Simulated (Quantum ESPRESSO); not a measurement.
The system is Ta2Se.

```
Ta Se
1.0
     3.37500    0.00000    0.00000
     0.00000    3.37500    0.00000
     0.00000    0.00000    9.83200
Ta Se
4 2
Cartesian
  0.0000 1.6875 9.0690
  1.6875 0.0000 0.7630
  0.0000 1.6875 2.4059
  1.6875 0.0000 7.4261
  0.0000 1.6875 6.2286
  1.6875 0.0000 3.6034
```

Base run:

```yaml
Program: Quantum ESPRESSO 7.5
Functional: LDA
Potentials_or_basis: GBRV 1.5 LDA
Cutoff: 762 eV
Density_cutoff: 6095 eV
k_mesh: 8 × 8 × 3
Occupations: fermi-dirac, width 0.05 eV
Spin: no spin polarisation
```

Its results: band gap on the k mesh none (metal or under the smearing width); pressure -6.7 GPa; largest force 0.288 eV/Å.

Q: The run is repeated on the same cell with these changes: functional from LDA to PBEsol; potentials or basis from GBRV 1.5 LDA to GBRV 1.5 PBEsol. What comes out?

A: Band gap on the k mesh none (metal or under the smearing width); pressure -3.0 GPa; largest force 0.183 eV/Å.

Caveats: spin-orbit coupling is left out, which moves the levels of the heavy elements; some levels on the path didn't converge (some runs).

Wall time of the runs with 6 atoms in the input: PBEsol band structure, 5 min; LDA band structure, 5.2 min. They ran on 2 MPI ranks of Arm Neoverse V2. The times give a sense of scale, and aren't a controlled comparison. The hosts were shared, so the times are rough.
